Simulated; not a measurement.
input.yaml

```yaml
crystal:
  lattice:
    - [-2.3629513891, 2.3629513891, 5.825651219]
    - [2.3629513891, -2.3629513891, 5.825651219]
    - [2.3629513891, 2.3629513891, -5.825651219]
  atoms:
    - { symbol: Ba, position: [0.0, 0.0, 0.0] }
    - { symbol: Al, position: [0.25, 0.75, 0.5] }
    - { symbol: Al, position: [0.75, 0.25, 0.5] }
    - { symbol: Al, position: [0.3800864561, 0.3800864561, 0.0] }
    - { symbol: Al, position: [0.6199135439, 0.6199135439, 0.0] }
basis:
  ecutwfc: 420
kpoints:
  mp_grid: { grid: [12, 12, 12] }
hamiltonian:
  xc: pbe
scf:
  occupations: { method: gaussian, width: 0.1 }
output:
  forces: true
  stress: true
  eigenvalues: true
relax:
  adjacent_minimum: "off"
  f_tol: 0.01
  max_steps: 30
  cell: { stress_tol: 0.1, fix: [volume] }
```

Launched with
```bash
dft run input.yaml --threads 2 --pin off --max-ram 5120MiB --backend cpu --events-out ev --progress --plain --runs-dir out
```

Method: DFT PBE, scalar-relativistic, plane waves, PAW.

From the run's log, abridged:

```
Pseudopotentials: kind: paw
Pseudopotential: Ba, paw, valence charge 10, recommended cutoff 420 eV (normal)
Pseudopotential: Al, paw, valence charge 3, recommended cutoff 420 eV (normal)
Functional definition: PBE
Crystal: 5 atoms, lattice volume = 130.111 Å³
Basis set: ecut = 420 eV, 2539 PW (Γ), FFT grids on a1+a3, a2+a3, a3, exchange–correlation on 64×64×90 points (8 copies of the dense FFT grid, shifted against one another)
Bands: 16, of which v1, the nominal top of the filled ones, is band 11 counted from 1 (10 counted from 0)
Symmetry: 16 space group operations
Space group: I4/mmm (ITA 139), of the structure as read, at distance tolerance 5.1e-5 Å
k-points: 163 of 1728
Initial density: superposition of atomic densities (neutral atoms: chi_scale 0, normalization atom), corrected by the library's trained network
Initial wavefunctions: pseudopotential atomic-orbital guess
Functional: x = pbe(κ = 0.804, μ = 0.21951497), c = pbe(β = 0.06672455)
SCF iter   1: F=—  HF=-8100.643975 eV  |F-HF|=—  |Δ(HF+E_count)|=         —  Δρ=1.24e-3  dr2=4.74e-3  ethr=1.77e-3  ⟨swp⟩=7.9  Hψ=19013  notcnv=0
SCF iter   2: F=—  HF=-8100.643393 eV  |F-HF|=—  |Δ(HF+E_count)|=   5.83e-4  Δρ=7.50e-4  dr2=1.58e-3  ethr=2.16e-5  ⟨swp⟩=2.0  Hψ=4709  notcnv=0  defer=1
SCF iter   3: F=—  HF=-8100.643121 eV  |F-HF|=—  |Δ(HF+E_count)|=   2.71e-4  Δρ=1.88e-4  dr2=1.10e-4  ethr=7.16e-6  ⟨swp⟩=2.6  Hψ=3506  notcnv=0  defer=1
SCF iter   4: F=—  HF=-8100.643105 eV  |F-HF|=—  |Δ(HF+E_count)|=   1.60e-5  Δρ=6.02e-5  dr2=7.66e-6  ethr=4.98e-7  ⟨swp⟩=2.7  Hψ=3764  notcnv=0  defer=1
SCF iter   5: F=—  HF=-8100.643151 eV  |F-HF|=—  |Δ(HF+E_count)|=   4.60e-5  Δρ=1.11e-5  dr2=3.36e-7  ethr=3.48e-8  ⟨swp⟩=2.9  Hψ=4274  notcnv=0  defer=1
SCF iter   6: F=-8100.643151 eV  HF=-8100.643151 eV  |F-HF|=7.22e-9  |Δ(HF+E_count)|=   1.65e-8  Δρ=3.34e-6  dr2=2.34e-8  ethr=4.55e-10  ⟨swp⟩=7.6  Hψ=14029  notcnv=0
SCF 1 converged in 6 iterations: F = -8100.643151 eV  dr2 = 2.34e-8
relax step   1: F+E_penalty+E_count = -8100.64315116 eV  Δ(F+E_penalty+E_count) = +0.000e0 eV  max|allowed force component| = 5.289e-2 eV/Å  Δτ_max = 0.0000 Å  P = -4.005 GPa  Ω = 130.111 Å³  fix = [volume]  reactions: volume -4.005 GPa (6 SCF iters, dr2 threshold 1.00e-7 eV, accepted)
Basis set: ecut = 420 eV, 2555 PW (Γ), FFT grids on a1+a3, a2+a3, a3, exchange–correlation on 64×64×90 points (8 copies of the dense FFT grid, shifted against one another)
Initial density: handed on by an earlier stage of this run
Initial wavefunctions: those handed on with the density
SCF iter   1: F=—  HF=-8100.643614 eV  |F-HF|=—  |Δ(HF+E_count)|=         —  Δρ=2.28e-4  dr2=2.23e-4  ethr=9.50e-7  ⟨swp⟩=2.2  Hψ=19044  notcnv=0
SCF iter   2: F=—  HF=-8100.643585 eV  |F-HF|=—  |Δ(HF+E_count)|=   2.91e-5  Δρ=1.37e-4  dr2=7.72e-5  ethr=9.50e-7  ⟨swp⟩=1.0  Hψ=2608  notcnv=0
SCF iter   3: F=—  HF=-8100.643619 eV  |F-HF|=—  |Δ(HF+E_count)|=   3.44e-5  Δρ=1.97e-5  dr2=1.46e-6  ethr=3.51e-7  ⟨swp⟩=2.1  Hψ=3231  notcnv=0
SCF iter   4: F=-8100.643619 eV  HF=-8100.643619 eV  |F-HF|=4.00e-9  |Δ(HF+E_count)|=   2.90e-7  Δρ=5.43e-6  dr2=5.43e-8  ethr=7.95e-10  ⟨swp⟩=6.6  Hψ=13707  notcnv=0
SCF 2 converged in 4 iterations: F = -8100.643619 eV  dr2 = 5.43e-8
relax step   2: F+E_penalty+E_count = -8100.64361880 eV  Δ(F+E_penalty+E_count) = -4.676e-4 eV  max|allowed force component| = 1.869e-2 eV/Å  Δτ_max = 0.0098 Å  P = -3.960 GPa  Ω = 130.111 Å³  energy of the carried Pulay correction = +9.042e-18 eV  fix = [volume]  reactions: volume -3.960 GPa (4 SCF iters, dr2 threshold 1.75e-7 eV, accepted)
SCF iter   1: F=—  HF=-8100.643623 eV  |F-HF|=—  |Δ(HF+E_count)|=         —  Δρ=5.98e-5  dr2=1.59e-5  ethr=6.87e-8  ⟨swp⟩=2.4  Hψ=18525  notcnv=0
SCF iter   2: F=—  HF=-8100.643670 eV  |F-HF|=—  |Δ(HF+E_count)|=   4.64e-5  Δρ=3.44e-5  dr2=5.13e-6  ethr=6.87e-8  ⟨swp⟩=1.0  Hψ=2610  notcnv=0
SCF iter   3: F=—  HF=-8100.643668 eV  |F-HF|=—  |Δ(HF+E_count)|=   1.07e-6  Δρ=4.92e-6  dr2=1.03e-7  ethr=2.33e-8  ⟨swp⟩=2.1  Hψ=3233  notcnv=0
SCF iter   4: F=-8100.643668 eV  HF=-8100.643668 eV  |F-HF|=6.67e-10  |Δ(HF+E_count)|=   2.28e-8  Δρ=1.27e-6  dr2=3.03e-9  ethr=9.93e-11  ⟨swp⟩=4.6  Hψ=10033  notcnv=0
SCF 3 converged in 4 iterations: F = -8100.643668 eV  dr2 = 3.03e-9
relax step   3: F+E_penalty+E_count = -8100.64366844 eV  Δ(F+E_penalty+E_count) = -4.964e-5 eV  max|allowed force component| = 1.198e-3 eV/Å  Δτ_max = 0.0024 Å  P = -3.971 GPa  Ω = 130.111 Å³  energy of the carried Pulay correction = -1.356e-17 eV  fix = [volume]  reactions: volume -3.971 GPa (4 SCF iters, dr2 threshold 2.18e-8 eV, accepted)
Initial wavefunctions: pseudopotential atomic-orbital guess (no wavefunctions were taken with the density)
SCF iter   1: F=—  HF=-8100.643622 eV  |F-HF|=—  |Δ(HF+E_count)|=         —  Δρ=2.16e-6  dr2=2.84e-9  ethr=4.93e-7  ⟨swp⟩=2.9  Hψ=25813  notcnv=0
SCF iter   2: F=—  HF=-8100.643671 eV  |F-HF|=—  |Δ(HF+E_count)|=   4.86e-5  Δρ=1.43e-6  dr2=2.18e-9  ethr=1.29e-11  ⟨swp⟩=3.2  Hψ=6222  notcnv=0
SCF iter   3: F=—  HF=-8100.643671 eV  |F-HF|=—  |Δ(HF+E_count)|=   3.98e-9  Δρ=6.09e-7  dr2=5.01e-10  ethr=9.90e-12  ⟨swp⟩=1.7  Hψ=3210  notcnv=0
SCF iter   4: F=-8100.643671 eV  HF=-8100.643671 eV  |F-HF|=9.09e-13  |Δ(HF+E_count)|=  4.37e-10  Δρ=1.03e-7  dr2=2.50e-11  ethr=1.00e-12  ⟨swp⟩=4.1  Hψ=12141  notcnv=0
SCF 4 converged in 4 iterations: F = -8100.643671 eV  dr2 = 2.50e-11
SCF converged after 4 iterations
Free energy (F): -8100.643671 eV
Harris-Foulkes:  -8100.643671 eV  (|F-HF|=9.09e-13)
Internal energy: -8100.637198 eV  (E = F + TS)
E sigma→0 (E₀):  -8100.640435 eV
Entropy (-TS):   -0.006472 eV (-1.294 meV/atom)
Fermi energy:    6.372473 eV
--- Per-component energies (eV) ---
  E_band       = -40.909654
  E_kinetic    = 249.881828
  E_local      = -327.571932  (includes V_loc(G=0)·N_el)
  E_nonlocal   = 98.539187
  E_hartree    = 116.780383
  E_xc         = -322.165514
  E_vxc        = -245.114006  (∫ρ·V_xc dr)
  E_paw        = -7094.940565  (= ΣΔE_a)
  E_vpaw       = -50.205456  (= ΣTr[D̂ρ^β])
  E_aug_tail   = -0.000010  (compensation charges beyond the density's cutoff)
  E_ewald      = -821.160576
  E_smearing   = -0.006472  (= −TS)
--- Forces (eV/Å), atoms counted from 1 ---
  atom   1  Ba     0.00000000     0.00000000     0.00000000
  atom   2  Al     0.00000000     0.00000000     0.00000000
  atom   3  Al     0.00000000     0.00000000     0.00000000
  atom   4  Al     0.00000000     0.00000000     0.00119717
  atom   5  Al     0.00000000     0.00000000    -0.00119717
--- Stress (GPa, compression-positive) ---
       -3.968182       0.000000       0.000000
        0.000000      -3.968182       0.000000
        0.000000       0.000000      -3.974959
  P = ⅓ Tr σ = -3.9704 GPa (-39.704 kbar)
--- Band table (eV; the first three rows and the last of 163) ---
  k-point 0: bands = ["-21.4693", "-6.8001", "-6.6577", "-6.6577", "-1.9632", "2.3540", "2.6970", "4.3421", "4.3421", "4.5432", "6.0843", "7.0103", "7.0103", "7.3745", "9.2691", "9.7711"]
  k-point 1: bands = ["-21.4682", "-6.7964", "-6.6752", "-6.6690", "-1.8595", "2.2548", "2.7674", "3.4722", "4.4172", "5.5769", "5.8290", "6.4112", "7.4315", "7.5234", "9.3924", "10.0535"]
  k-point 2: bands = ["-21.4654", "-6.7865", "-6.7181", "-6.6996", "-1.5607", "2.0448", "2.6780", "2.8896", "4.5462", "5.4801", "5.5049", "6.8594", "7.9838", "8.2633", "8.6683", "9.6149"]
  k-point 162: bands = ["-21.4690", "-6.8583", "-6.6608", "-6.6608", "-1.2891", "0.2557", "4.0763", "4.5064", "4.5064", "6.1746", "6.2879", "7.3568", "7.3568", "7.8857", "8.1917", "8.7562"]
--- Relaxed structure (3 steps of the walk, 3 accepted, 1 SCFs on fresh bases) ---
  F+E_penalty+E_count = -8100.64367070 eV   max|allowed force component| = 1.197e-3 eV/Å   (the final SCF, on the basis selected at the relaxed cell)
  cell:  # Å, volume = 130.1110 Å³
    - [-2.36539915, 2.36539915, 5.81360044]
    - [2.36539915, -2.36539915, 5.81360044]
    - [2.36539915, 2.36539915, -5.81360044]
  atoms:
    - { symbol: Ba, position: [0.0, 0.0, 0.0] }
    - { symbol: Al, position: [0.25000000, 0.75, 0.5] }
    - { symbol: Al, position: [0.75, 0.25000000, 0.5] }
    - { symbol: Al, position: [0.37945539, 0.37945539, 0.0] }
    - { symbol: Al, position: [0.62054460, 0.62054460, 0.0] }
```

The relaxation met its thresholds.

It took 40 s on 2 threads of Arm Neoverse V1, with other jobs on the host, peak memory 0.61 GiB.